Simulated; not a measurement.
# SiP2O7: a single-point run

Wanted: field gradients for SiP2O7.

Program: an electronic-structure code. Level of theory: DFT, PBE, plane-wave PAW, default files, scalar-relativistic. These are calculated values, not measurements.

## Step 1: The system as given

Symmetry: P2_1/c, No. 14, monoclinic system. Conventional cell: a = 4.304 Å, b = 7.151 Å, c = 6.299 Å, α = 90.00°, β = 103.80°, γ = 90.00°. Si (site symmetry -1) is surrounded by 6 O at 1.74 to 1.81 Å. P (site symmetry 1) is surrounded by 4 O at 1.50 to 1.57 Å. O (site symmetry 1) has 1 P at 1.52 Å as nearest neighbours. Around O (site symmetry 1) lie 1 P at 1.50 Å. Around O (site symmetry 1) lie 1 P at 1.52 Å and 1 Si at 1.74 Å. Around O (site symmetry -1) lie 2 P at 1.57 Å.

Structure file:

```xyz
20
Lattice="4.3042 0.0000 0.0000 0.0000 7.1505 0.0000 -1.5030 0.0000 6.1168" Properties=species:S:1:pos:R:3 pbc="T T T"
Si    1.4006    3.5753    3.0584
Si    2.1521    0.0000    0.0000
P     3.5433    4.3739    1.1186
P     0.0094    0.7986    1.9398
P    -0.7421    2.7766    4.9982
P     2.7918    6.3519    4.1769
O     2.4009    3.4944    1.6063
O     1.1518    7.0697    1.4521
O     0.4003    3.6561    4.5105
O     1.6494    0.0808    4.6646
O     3.0305    5.6703    0.5572
O     0.5222    2.0951    2.5011
O    -0.2293    1.4802    5.5595
O     2.2790    5.0554    3.6156
O     0.2757    4.6006    2.2081
O     3.2771    1.0254    0.8502
O     2.5256    2.5499    3.9086
O    -0.4758    6.1251    5.2665
O     0.0000    3.5753    0.0000
O    -0.7515    0.0000    3.0584
```

## Step 2: The run

Contents of input.yaml:

```yaml
crystal:
  lattice:
    - [4.3042, 0.0, 0.0]
    - [0.0, 7.1505, 0.0]
    - [-1.5029844823, 0.0, 6.116752352]
  atoms:
    - { symbol: Si, position: [0.5, 0.5, 0.5] }
    - { symbol: Si, position: [0.5, 0.0, 0.0] }
    - { symbol: P, position: [0.88708, 0.61169, 0.18287] }
    - { symbol: P, position: [0.11292, 0.11169, 0.31713] }
    - { symbol: P, position: [0.11292, 0.38831, 0.81713] }
    - { symbol: P, position: [0.88708, 0.88831, 0.68287] }
    - { symbol: O, position: [0.6495, 0.4887, 0.2626] }
    - { symbol: O, position: [0.3505, 0.9887, 0.2374] }
    - { symbol: O, position: [0.3505, 0.5113, 0.7374] }
    - { symbol: O, position: [0.6495, 0.0113, 0.7626] }
    - { symbol: O, position: [0.7359, 0.793, 0.0911] }
    - { symbol: O, position: [0.2641, 0.293, 0.4089] }
    - { symbol: O, position: [0.2641, 0.207, 0.9089] }
    - { symbol: O, position: [0.7359, 0.707, 0.5911] }
    - { symbol: O, position: [0.1901, 0.6434, 0.361] }
    - { symbol: O, position: [0.8099, 0.1434, 0.139] }
    - { symbol: O, position: [0.8099, 0.3566, 0.639] }
    - { symbol: O, position: [0.1901, 0.8566, 0.861] }
    - { symbol: O, position: [0.0, 0.5, 0.0] }
    - { symbol: O, position: [0.0, 0.0, 0.5] }
kpoints:
  mp_grid: { grid: [6, 3, 4] }
scf:
  occupations: { method: fermi_dirac, width: 0.02 }
  max_iter: 100
hamiltonian:
  xc: pbe
  pseudopotentials: { kind: paw }
output:
  forces: true
  stress: true
  populations: true
  efg: { quadrupole_moments_barn: { O: -0.02558 }, contact_densities: true }
magnetization:
  spin_polarized: true
  initial_magnetization: 15
```

On the command line:

```bash
$ dft run input.yaml --threads 1 --pin off --max-ram 3072MiB --backend cpu --events-out ev --progress --plain --runs-dir out
```

Output, cut to the lines that bear on the results:

```text
Warning: RAYON_NUM_THREADS=1 ignored (pool sized by the plan → 1); use --threads N
[...]
Pseudopotentials: kind: paw
Pseudopotential: Si, paw, valence charge 4, recommended cutoff 420 eV (normal), Si.paw
Pseudopotential: P, paw, valence charge 5, recommended cutoff 420 eV (normal), P.paw
Pseudopotential: O, paw, valence charge 6, recommended cutoff 420 eV (normal), O.paw
Functional definition: PBE
[...]
Crystal: 20 atoms, lattice volume = 188.256 Å³
Basis set: ecut = 420 eV, 3683 PW (Γ), exchange–correlation on 60×96×90 points (8 copies of the dense FFT grid, shifted against one another)
Bands: 84, of which v1, the nominal top of the filled ones, is band 56 counted from 1 (55 counted from 0)
Symmetry: 4 space group operations
Space group: P21/c (ITA 14), of the structure as read, at distance tolerance 5.7e-5 Å
Magnetic group: BNS 14.75 (UNI 82), of the structure as read, at distance tolerance 5.7e-5 Å
k-points: 28 of 72
[...]
Starting moments: Σ|m| = 15 μB on 20 of 20 sites
[...]
SCF iter   1: F=—  HF=-12184.235008 eV  |F-HF|=—  |Δ(HF+E_count)|=         —  Δρ=5.65e-2 (↑4.98e-2 ↓5.65e-2)  dr2=1.17e1  dr2_m=1.31e0  M=15.000 μB ∫|m|=15.000 μB  β_m=1.00  ethr=3.10e-3  ⟨swp⟩=8.5  Hψ=24873  notcnv=0  defer=189
[...]
spin=Collinear: Kerker preconditioning applied to the charge; magnetization (m = ρ↑ − ρ↓) channel mixes plain (no charge-response kernel on spin).
[...]
spin=Collinear: Resta preconditioning applied to the charge; magnetization (m = ρ↑ − ρ↓) channel mixes plain (no charge-response kernel on spin).
[...]
WARN: the starting moments were not kept: the SCF closed with an absolute magnetisation of 7.3e-6 μB, where they sum to 15 μB in size (20 sites). That is at most 0.1 of that sum. Measured as dr2_m measures the in/out step, that magnetisation stands 2.8e-12 eV from none, at or under the [...]
            electrostatic potential = -622.812756 V   contact ρ = 2154.772668 e/Å³   contact ρ_s (e/Å³): all electrons +0.000003, valence +0.000003
[...]
            electrostatic potential = -622.812756 V   contact ρ = 2154.772668 e/Å³   contact ρ_s (e/Å³): all electrons +0.000003, valence +0.000003
[...]
            electrostatic potential = -622.812756 V   contact ρ = 2154.772668 e/Å³   contact ρ_s (e/Å³): all electrons +0.000003, valence +0.000003
[...]
            electrostatic potential = -622.812756 V   contact ρ = 2154.772668 e/Å³   contact ρ_s (e/Å³): all electrons +0.000003, valence +0.000003
[...]
            electrostatic potential = -621.446619 V   contact ρ = 2152.027136 e/Å³   contact ρ_s (e/Å³): all electrons -0.000001, valence -0.000001
[...]
            electrostatic potential = -621.446619 V   contact ρ = 2152.027136 e/Å³   contact ρ_s (e/Å³): all electrons -0.000001, valence -0.000001
--- Band table (eV; the first three rows and the last of 56) ---
[...]
--- Löwdin populations: 20 sites ---
  site symbol       q [e]    m [muB]
     0     Si      2.3317    -0.0000
     1     Si      2.3317    -0.0000
     2      P      2.7498    -0.0000
     3      P      2.7498    -0.0000
     4      P      2.7498    -0.0000
     5      P      2.7498    -0.0000
     6      O      6.7457     0.0000
     7      O      6.7457     0.0000
     8      O      6.7457     0.0000
     9      O      6.7457     0.0000
    10      O      6.7581     0.0000
    11      O      6.7581     0.0000
    12      O      6.7581     0.0000
    13      O      6.7581     0.0000
    14      O      6.7457     0.0000
    15      O      6.7457     0.0000
    16      O      6.7457     0.0000
    17      O      6.7457     0.0000
    18      O      6.7377     0.0000
    19      O      6.7377     0.0000
  spilling = 0.016645 (of n_electrons = 112.000000)
```

Wall time 97 s (1 thread of Intel Xeon 6975P-C (Granite Rapids), shared host); peak memory 0.92 GiB.

## Step 3: A second look at the input

This run ends as converged, with warnings (seeded moment not kept). Its log warns: «the starting moments were not kept: the SCF closed with an absolute magnetisation of 7.3e-6 μB, where they sum to 15 μB in size (20 sites) ...»

Look at the input: magnetization.spin_polarized is true; magnetization.initial_magnetization is 15. What could go wrong: unrealistic starting moment. The run ends with a total moment of 0.00 μB. It still converged here, which does not make the setting sound.

To check: delete magnetization.spin_polarized and magnetization.initial_magnetization (the default then holds).

## Step 4: A check with that setting changed

Other changes include scf.max_iter.

Edit input.yaml of step 2 so:

```diff
@@ -30,3 +30,2 @@
   occupations: { method: fermi_dirac, width: 0.02 }
-  max_iter: 100
 hamiltonian:
@@ -39,4 +38 @@
   efg: { quadrupole_moments_barn: { O: -0.02558 }, contact_densities: true }
-magnetization:
-  spin_polarized: true
-  initial_magnetization: 15
```

On the command line:

```bash
$ dft run input.yaml --threads 1 --pin off --max-ram 3072MiB --backend cpu --events-out ev --progress --plain --runs-dir out
```

From the output:

```text
[...]
Basis set: ecut = 420 eV, 3683 PW (Γ), exchange–correlation on 60×96×90 points (8 copies of the dense FFT grid, shifted against one another)
[...]
k-points: 28 of 72
[...]
SCF iter   1: F=—  HF=-12247.441651 eV  |F-HF|=—  |Δ(HF+E_count)|=         —  Δρ=3.35e-3  dr2=1.33e-2  ethr=1.77e-3  ⟨swp⟩=7.2  Hψ=11215  notcnv=0  defer=209
preconditioner: auto → Resta (q_TF=auto, 2.502 Å⁻¹)  ε∞=3.6  [insulator: Δε(μ)=5.461 eV  Ē_g=17.890 eV  σ=0.020 eV  W_gap=1.00  n_scr=52 (ndim 8)  ℏωp=28.6 eV  f_vac=0.014  D(μ)=0.00/eV (n_scr^D=0)  ε∞_Penn≈3.6]
SCF iter   2: F=—  HF=-12247.443706 eV  |F-HF|=—  |Δ(HF+E_count)|=   2.06e-3  Δρ=1.67e-3  dr2=2.68e-3  ethr=1.19e-5  ⟨swp⟩=2.9  Hψ=4145  notcnv=0  defer=417
[...]
SCF iter   6: F=—  HF=-12247.444900 eV  |F-HF|=—  |Δ(HF+E_count)|=   5.34e-6  Δρ=1.83e-5  dr2=4.84e-7  ethr=4.30e-9  ⟨swp⟩=2.0  Hψ=3286  notcnv=0  defer=417
SCF iter   7: F=-12247.444900 eV  HF=-12247.444900 eV  |F-HF|=1.93e-8  |Δ(HF+E_count)|=   3.29e-7  Δρ=6.31e-6  dr2=6.10e-8  ethr=8.93e-11  ⟨swp⟩=16.6  Hψ=13661  notcnv=0
[...]
SCF converged after 7 iterations
Free energy (F): -12247.444900 eV
[...]
E sigma→0 (E₀):  -12247.444900 eV
Fermi energy:    9.333421 eV
[...]
  P = ⅓ Tr σ = 8.4030 GPa (84.030 kbar)
[...]
```

Run time: 23 s. Hardware: 1 thread of Intel Xeon 6975P-C (Granite Rapids), shared host; peak memory 0.64 GiB.

Like atoms gathered into sites:

| site | atoms | first shell | V_zz (10²¹ V/m²) | η | C_Q (MHz) |
| --- | --- | --- | --- | --- | --- |
| Si | 1, 2 | 6 O at 1.74–1.81 Å | 3.41 | 0.30 | – |
| P | 3, 4, 5, 6 | 4 O at 1.50–1.57 Å | 4.77 | 0.27 | – |
| O7 | 7, 8, 9, 10 | 1 P at 1.52 Å, 1 Si at 1.77 Å, angle 131° | 12.19 | 0.42 | -7.54 (¹⁷O) |
| O11 | 11, 12, 13, 14 | 1 P at 1.50 Å, 1 Si at 1.81 Å, angle 171° | 13.62 | 0.15 | -8.42 (¹⁷O) |
| O15 | 15, 16, 17, 18 | 1 P at 1.52 Å, 1 Si at 1.74 Å, angle 135° | 12.42 | 0.33 | -7.68 (¹⁷O) |
| O19 | 19, 20 | 2 P at 1.57 Å, angle 180° | 16.68 | 0.05 | -10.3 (¹⁷O) |

V_zz is the principal component of the electric field gradient with the largest magnitude, η = (V_xx − V_yy)/V_zz and C_Q = eQV_zz/h. Nuclear quadrupole moments: year-2017 set (Pyykkö). A dash under C_Q marks elements without a common quadrupolar isotope.

```csv
run,ending,energy change,pressure (GPa),gap (eV),force (eV/Å),cycles,time
first try,converged,0.0 meV/atom,8.4,5.44,0.38,15,97 s
second try,converged,0,8.4,5.44,0.38,7,23 s
```

## Step 5: Outcome

| quantity | value |
| --- | --- |
| first try | converged, 15 SCF cycles |
| setting under test | spin_polarized true, initial_magnetization 15 |
| second try | converged, 7 SCF cycles |
| energy (zero set by the potentials) | -12247.4449 eV |
| pressure | 8.40 GPa |
| gap on the mesh | 5.44 eV |
| largest force | 0.385 eV/Å |
| largest V_zz in size | 16.68 × 10²¹ V/m² at O19 |

**Reading.** Both runs end at the same energy: the doubtful setting did not spoil the result here, but it cost 15 cycles against 7. The largest force in the second run is 0.385 eV/Å, so the atoms are not at their relaxed places.

The gaps are Kohn-Sham values of a semilocal functional, not quasiparticle or optical gaps. Such gaps usually fall short of the measured ones.
